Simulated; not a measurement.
## VO₂F, one structure, two calculations

Cell: a Materials Project structure (computed, not necessarily an observed phase), taken as it stands.

Space group Cc (No. 9); a = 9.1962, b = 5.1635, c = 13.0849 Å, β = 91.77°.

| site | Wyckoff | site symmetry | x | y | z |
| --- | --- | --- | --- | --- | --- |
| V1 | 4a | 1 | 0.4721 | 0.5418 | 0.5051 |
| V3 | 4a | 1 | 0.6439 | 0.9852 | 0.1700 |
| V4 | 4a | 1 | 0.3123 | 0.0402 | 0.3385 |
| O7 | 4a | 1 | 0.2925 | 0.2830 | 0.2486 |
| O8 | 4a | 1 | 0.3839 | 0.2735 | 0.9161 |
| O9 | 4a | 1 | 0.5552 | 0.1973 | 0.0826 |
| O11 | 4a | 1 | 0.8429 | 0.0597 | 0.0813 |
| O12 | 4a | 1 | 0.1740 | 0.0880 | 0.4127 |
| O13 | 4a | 1 | 0.5107 | 0.0828 | 0.7464 |
| F19 | 4a | 1 | 0.2185 | 0.7853 | 0.2489 |
| F20 | 4a | 1 | 0.6303 | 0.3047 | 0.5828 |
| F21 | 4a | 1 | 0.4635 | 0.2175 | 0.4172 |

One atom of each set is listed; the run and its k-mesh use a cell of 24 atoms with edges of 5.27, 5.27, 13.08 Å.

First run. Computed with an electronic-structure code: DFT, PBE, plane waves and PAW, scalar-relativistic, 420 eV cutoff, Γ-centred 5×5×2 k-points, Fermi–Dirac smearing 0.02 eV.

```csv
site,V_zz (10²¹ V/m²),η
V1,-5.85,0.70
V3,7.95,0.42
V4,8.11,0.84
O7,-5.78,0.12
O8,-4.73,0.28
O9,-4.96,0.51
O11,-2.91,0.60
O12,-3.32,0.73
O13,2.41,0.73
F19,14.93,0.09
F20,11.99,0.21
F21,12.26,0.38
```

Second run. The same atoms and settings, except that the functional is r2SCAN and the cutoff is 500 eV.

(1) Given the first result, estimate the second.

## Answers

(1) 

```json
{"site": "V1", "V_zz": "-5.60", "η": "0.68", "change of V_zz": "+0.25"}
{"site": "V3", "V_zz": "7.62", "η": "0.45", "change of V_zz": "-0.33"}
{"site": "V4", "V_zz": "7.70", "η": "0.89", "change of V_zz": "-0.41"}
{"site": "O7", "V_zz": "-6.05", "η": "0.08", "change of V_zz": "-0.27"}
{"site": "O8", "V_zz": "-4.99", "η": "0.26", "change of V_zz": "-0.26"}
{"site": "O9", "V_zz": "-5.29", "η": "0.57", "change of V_zz": "-0.33"}
{"site": "O11", "V_zz": "-3.19", "η": "0.42", "change of V_zz": "-0.28"}
{"site": "O12", "V_zz": "-3.68", "η": "0.60", "change of V_zz": "-0.36"}
{"site": "O13", "V_zz": "2.43", "η": "0.97", "change of V_zz": "+0.02"}
{"site": "F19", "V_zz": "15.09", "η": "0.08", "change of V_zz": "+0.16"}
{"site": "F20", "V_zz": "12.19", "η": "0.21", "change of V_zz": "+0.20"}
{"site": "F21", "V_zz": "12.36", "η": "0.38", "change of V_zz": "+0.10"}
```

The largest change of V_zz is on V4, from 8.11 to 7.70. In per cent, |V_zz| changes by -5 to -4 on V, +1 to +11 on O, +1 to +2 on F (all sites that start above 0.5). Where |V_zz| stays above 0.1, η moves most on O13, from 0.73 to 0.97.

For the first run: At this cell the principal stresses reach 6 GPa in size with PBE, which can matter for small gradients. The largest force is 1.3 eV/Å, so the atoms aren't at the calculated equilibrium and relaxing them would move these values.
For the second run: At this cell the r2SCAN pressure is -10 GPa, so with r2SCAN the cell would shrink if it were relaxed. The entry's cell may itself be off. The largest force is 1.8 eV/Å, so the atoms aren't at the calculated equilibrium and relaxing them would move these values.

Cost: of two timed runs behind this (inputs of 24 atoms), the shorter took 2.6 min of wall time and the longer 5 min, on one thread of Arm Neoverse V1. Launch command: `dft run input.yaml --threads 1 --pin off --max-ram 2560MiB --backend cpu --events-out ev --progress --plain --runs-dir out`. The hosts were shared, so the times are rough. The program was a development build.
